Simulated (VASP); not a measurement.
Write the native input for VASP 6.6.1 that does the following.

```
Task                   : single point
Functional             : PBEsol
Potentials or basis    : VASP PAW PBE potentials, release 64 (Ba_sv, O)
Cutoff                 : 520 eV
k mesh                 : 9 × 9 × 4
Occupations            : gaussian, width 0.02 eV
Spin                   : no spin polarisation
Dipole correction      : no
Further INCAR settings : ALGO = Normal; EDIFF = 1e-07; NBANDS = 24
```

The structure of BaO lies in POSCAR:

```
BaO
1.0
    3.7464495585      0.0000000000      0.0000000000
   -1.8732247792      3.2445204916      0.0000000000
    0.0000000000      0.0000000000      6.5381599072
Ba O
2 2
Direct
    0.3333333333      0.6666666667      0.2500000000
    0.6666666667      0.3333333333      0.7500000000
    0.0000000000      0.0000000000      0.5000000000
    0.0000000000      0.0000000000      0.0000000000
```

The cell comes from a database or a generator and needn't be the stable form of this composition.

These files were run (other wordings do the same):

INCAR

```
  PREC = Accurate
  ENCUT = 520
  EDIFF = 1E-7
  ISMEAR = 0
  SIGMA = 0.02
  LREAL = False
  LASPH = True
  NELM = 100
  ALGO = Normal
  ISIF = 2
  LWAVE = False
  LCHARG = False
  GGA = PS
  NBANDS = 24
```

KPOINTS

```
regular mesh
0
Gamma
  9 9 4
```

Potentials or basis: VASP PAW PBE potentials, release 64 (Ba_sv, O).

Command:

```bash
$ cat potpaw_PBE.64/Ba_sv/POTCAR potpaw_PBE.64/O/POTCAR > POTCAR
$ mpirun -np 1 vasp_std > vasp.out
```

Results of the run:

```json
{"Pressure": "2.1 GPa", "Band gap on the k mesh": "2.35 eV, indirect (least direct gap 2.39 eV)"}
```

Caveat: the PAW data sets were made with another functional, which shifts forces and pressure a little; spin-orbit coupling is left out, which moves the levels of the heavy elements; an odd mesh through Γ misses points on the zone boundary, where band edges often lie.

Wall time 26 s on 1 thread of Intel(R) Xeon(R) 6975P-C (Granite Rapids), with other jobs on the host, peak memory 0.22 GiB.
